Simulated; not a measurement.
**Single run: MgCl2**

Launch command:

```bash
dft run input.yaml --threads 1 --pin off --max-ram 2560MiB --backend cpu --events-out ev --progress --plain --runs-dir out
```

Input:

```yaml
crystal:
  lattice:
    - [3.562114, 0.0, 0.0]
    - [-1.781057, 3.084883, 0.0]
    - [0.0, -2.056586, 5.807751]
  atoms:
    - { symbol: Mg, position: [0.0, 0.0, 0.0] }
    - { symbol: Cl, position: [0.25, 0.5, 0.75] }
    - { symbol: Cl, position: [0.75, 0.5, 0.25] }
  symmetry: { tolerance: 0.0003 }
kpoints:
  mp_grid: { grid: [6, 6, 6], shift: [0, 0, 0] }
magnetization:
  spin_polarized: false
scf:
  occupations: { method: fermi_dirac }
  eigensolver: { kind: davidson }
hamiltonian:
  pseudopotentials: { kind: paw }
  xc: pbe
basis:
  ecutwfc: 420
  ecutrho_ratio: 9
output:
  forces: true
  stress: true
  eigenvalues: true
  write_density: true
  write_potential: true
  elf: true
  volumetric_format: npy
accuracy: high
```

Origin of the cell: a database entry, scaled a little.

The smearing width isn't typed, so it takes its default of 0.1 eV.

Output (shortened):

```
Warning: crystal.lattice misses the space group found at crystal.symmetry.tolerance 3.0e-4 in a digit that the deck types, which is why this is a warning: making the lattice exact moves one o […]
Pseudopotentials: kind: paw
Pseudopotential: Mg, paw, valence charge 10, recommended cutoff 420 eV (normal), Mg.paw
Pseudopotential: Cl, paw, valence charge 7, recommended cutoff 420 eV (normal), Cl.paw
Functional definition: PBE
  exchange = pbe_x(kappa = kappa, mu = beta*pi^2/3)
  correlation = pbe_c(beta = beta)
Crystal: 3 atoms, lattice volume = 63.820 Å³
Basis set: ecut = 420 eV, 1225 PW (Γ), exchange–correlation on 90×90×144 points (8 copies of the dense FFT grid, shifted against one another)
Bands: 16, of which v1, the nominal top of the filled ones, is band 12 counted from 1 (11 counted from 0)
Symmetry: 12 space group operations
Space group: R-3m (ITA 166), of the structure as read, at distance tolerance 1.2e-3 Å
[… 5 lines left out …]
Initial density: superposition of atomic densities (neutral atoms: chi_scale 0, normalization atom), corrected by the library's trained network
Functional: x = pbe(κ = 0.804, μ = 0.219515), c = pbe(β = 0.066725)
SCF iter   1: F=—  HF=-4088.295817 eV  Δρ=5.76e-4  dr2=1.91e-4
SCF iter   2: F=—  HF=-4088.295857 eV  Δρ=2.98e-4  dr2=4.45e-5  defer=2
SCF iter   3: F=—  HF=-4088.295851 eV  Δρ=1.64e-4  dr2=6.05e-6  defer=2
SCF iter   4: F=—  HF=-4088.295867 eV  Δρ=4.82e-5  dr2=1.40e-6  defer=2
SCF iter   5: F=—  HF=-4088.295868 eV  Δρ=1.61e-5  dr2=1.43e-7  defer=2
SCF iter   6: F=-4088.295868 eV  HF=-4088.295868 eV  Δρ=2.27e-6  dr2=2.91e-9  defer=1
SCF iter   7: F=—  HF=-4088.295868 eV  Δρ=6.08e-7  dr2=2.45e-10  defer=1
SCF iter   8: F=—  HF=-4088.295868 eV  Δρ=3.40e-7  dr2=6.81e-11
SCF iter   9: F=-4088.295868 eV  HF=-4088.295868 eV  Δρ=1.01e-7  dr2=5.73e-12
SCF 1 converged in 9 iterations: F = -4088.295868 eV  dr2 = 5.73e-12
SCF converged after 9 iterations
Free energy (F): -4088.295868 eV
Harris-Foulkes:  -4088.295868 eV  (|F-HF|=3.64e-12)
Internal energy: -4088.295868 eV  (E = F + TS)
E sigma→0 (E₀):  -4088.295868 eV
Fermi energy:    5.557715 eV
--- Per-component energies (eV) ---
  E_band       = -396.399975
  E_kinetic    = 400.383949
  E_local      = -2298.882645  (includes V_loc(G=0)·N_el)
  E_nonlocal   = 152.110402
  E_hartree    = 827.809492
  E_xc         = -244.553702
  E_vxc        = -283.197840  (∫ρ·V_xc dr)
  E_paw        = -1611.344060  (= ΣΔE_a)
  E_vpaw       = -22.432807  (= ΣTr[D̂ρ^β])
  E_aug_tail   = 0.000003  (compensation charges beyond the density's cutoff)
  E_ewald      = -1313.819308
  E_smearing   = -0.000000  (= −TS)
  Σ components = -4088.295868   (vs F -4088.295868, Δ=0.00e0)
--- Forces (eV/Å), atoms counted from 1 ---
  atom   1  Mg     0.000000     0.000000     0.000000
  atom   2  Cl     0.000000     0.000000     0.475442
  atom   3  Cl    -0.000000    -0.000000    -0.475442
  max |Σ_I F_I| component: 1.11e-16 eV/Å
--- Stress (GPa, compression-positive) ---
        2.445065       0.000000       0.000000
       -0.000000       2.445065      -0.000001
        0.000000      -0.000001      -0.151940
  P = ⅓ Tr σ = 1.5794 GPa (15.794 kbar)
```

Time: 2.3 s of wall time on 1 CPU thread(s) of a shared host, from the program's own first density.
